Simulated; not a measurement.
**BaFeO3: single point with PBEsol**

Crystal: BaFeO3.

```xyz
5
Lattice="4.0200 0.0000 0.0000 0.0000 4.0200 0.0000 0.0000 0.0000 4.0200" Properties=species:S:1:pos:R:3 pbc="T T T"
Ba   -0.0075    0.0650   -0.0372
Fe    2.0121    2.0223    2.0429
O     2.0724   -0.0250    2.0722
O    -0.0039    1.9864    2.0105
O     2.0303    2.0578   -0.0533
```

The cell isn't the ideal one: atoms moved at random, drawn with an rms of 0.05 Å.

```yaml
Program: an electronic-structure code
Task: single point
Functional: PBEsol
Potentials_or_basis: built-in PAW
Cutoff: "420 eV (not typed: the program's choice for these potentials)"
k_mesh: 7 × 7 × 7
Occupations: fermi-dirac, width 0.05 eV
Spin: collinear spin, ferromagnetic start
Starting_moments: "[0.0, 3.0, 0.0, 0.0, 0.0] μB"
```

| Quantity | Value |
| --- | --- |
| Pressure | -11.5 GPa |
| Largest force | 0.582 eV/Å |
| Band gap on the k mesh | none (metal or under the smearing width) |
| Net moment | 3.86 μB per cell |
| Absolute moment | 3.91 μB per cell |
| Site moments | Ba +0.01; Fe +2.93; O +0.18, +0.19 μB |

Forces in eV/Å, atoms in the order of the input:
```
Ba   0.101 -0.281  0.233
Fe   0.142  0.290  0.247
O   -0.341  0.141 -0.450
O    0.237  0.094 -0.158
O   -0.139 -0.244  0.128
```

Stress tensor (GPa, compression positive):
```
-11.92  -0.06   0.07
 -0.06 -11.65  -0.39
  0.07  -0.39 -10.96
```

Levels at points of the mesh, in eV from the Fermi level:
Spin up:
```
           k point  band 21  band 22  band 23  band 24  band 25  band 26  band 27  band 28
(0.00, 0.00, 0.00)    -1.71    -1.69    -0.81    -0.80    -0.77     4.76     4.80     5.91
```
Spin down:
```
           k point  band 16  band 17  band 18  band 19  band 20  band 21  band 22  band 23  band 24  band 25
(0.00, 0.00, 0.00)    -1.38    -1.33    -0.74    -0.59    -0.53    -0.26    -0.19    -0.04     0.59     0.64
```

Run time: 71 s on 2 threads of Arm Neoverse V1, with other jobs on the host, peak memory 0.8 GiB.

Caveat: the pressure holds a Pulay correction of +0.6 GPa for the finite cutoff; a cell with one magnetic atom can't hold antiferromagnetic order, which such compounds often take; semilocal functionals often make such compounds metallic where correlation or magnetic order opens a gap, which also shifts bond lengths; the PAW data sets come from PBE, with cores solved anew for the run's functional, which leaves a small shift of forces and pressure. Spin-orbit coupling is left out, which matters for the levels of Ba.
